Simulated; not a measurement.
SiNi under changes of volume

One of the cells (11.288 Å³/atom); the others are scaled copies at fixed shape and fractional positions:

```xyz
4
Lattice="2.9428 0.0000 0.0000 0.0000 3.2803 0.0000 0.0000 0.0000 4.6774" Properties=species:S:1:pos:R:3 pbc="T T T"
Ni    1.4714    1.6402    1.6020
Ni    0.0000    0.0000    3.0754
Si    1.4714    1.6402    3.9438
Si    0.0000    0.0000    0.7337
```

The cell is a database's computed one.

```yaml
Program: an electronic-structure code
Functional: r2SCAN
Potentials_or_basis: all-electron LAPW, scalar-relativistic
Cutoff: 270 eV (chosen from the basis error)
Basis_error_allowed: 0.002 eV/atom
k_mesh: 9 × 8 × 6
Occupations: fermi-dirac, width 0.05 eV
Spin: collinear spin, ferromagnetic start
Starting_moments: "[1.0, 1.0, 0.0, 0.0] μB"
```

| volume (Å³/atom) | energy over the lowest point (meV/atom) | pressure (GPa) | largest force (eV/Å) |
| --- | --- | --- | --- |
| 10.611 | 30.70 | 14.9 | 0.245 |
| 10.837 | 13.55 | 9.5 | 0.170 |
| 11.062 | 3.57 | 4.7 | 0.101 |
| 11.288 | 0.00 | 0.4 | 0.036 |
| 11.514 | 2.18 | -3.4 | 0.040 |
| 11.740 | ? | ? | ? |
| 11.965 | 21.38 | -9.9 | 0.135 |

Problem. What does the run at 11.740 Å³/atom give?

Solution. Energy over the lowest point 9.49 meV/atom; pressure -6.9 GPa; largest force 0.082 eV/Å.

Worked out: A Birch-Murnaghan fit of order 3 (a polynomial in V^(-2/3)) to the other rows has its minimum at 11.31 Å³/atom with B0 = V·E''(V) = 202 GPa and B' = 4.5 at fixed shape and positions, which overstates the stiffness. It gives 9.50 meV/atom at 11.740 Å³/atom, against the run's 9.49, and -dE/dV = -6.9 GPa, against -6.9.

Energies are extrapolated to zero smearing.

Caveats: the starting moments weren't kept.

Run times: 7 timed runs behind this (r2SCAN single point; inputs of 4 atoms) took 1.9 to 2.3 min of wall time each (median 2.1 min), on 4 threads of Intel Xeon at 2.5 GHz (Skylake/Cascade Lake). Launch command: `dft run input.yaml --threads 4 --pin off --max-ram 12288MiB --backend cpu --events-out ev --progress --plain --runs-dir out`. The hosts were shared, so the times are rough. The program was a development build.
